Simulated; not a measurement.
SnO2, 3 atoms in the cell. Symmetry: R-3m, No. 166, trigonal system. The conventional cell has a = 3.234 Å, b = 3.234 Å, c = 14.402 Å, α = 90.00°, β = 90.00°, γ = 120.00°. Around Sn (site symmetry -3m) lie 6 O at 2.13 Å. Around O (site symmetry 3m) lie 3 Sn at 2.13 Å. Measurements of this composition are mostly on another form, of space group No. 136.

| Item | Value |
| --- | --- |
| Program | unnamed code |
| Task | band structure |
| Functional | r2SCAN |
| Potentials or basis | all-electron LAPW, scalar-relativistic |
| Cutoff | 353 eV (chosen from the basis error) |
| Basis error allowed | 0.002 eV/atom |
| k mesh | 10 × 10 × 10 |
| Occupations | fermi-dirac, width 0.05 eV |
| Spin | no spin polarisation |

Potentials or basis: all-electron LAPW, scalar-relativistic.

Command:

```sh
$ dft run input.yaml --threads 2 --pin off --max-ram 6144MiB --backend cpu --events-out ev --progress --plain --runs-dir out
```

Hardware: 2 threads of Intel(R) Xeon(R) Processor @ 2.70GHz, with other jobs on the host.

Estimate the wall time of this run.

It took 38 s on 2 threads of Intel(R) Xeon(R) Processor @ 2.70GHz, with other jobs on the host, peak memory 0.72 GiB. Counts: scf iterations 8, plane waves 645, k points 116, bands 29.
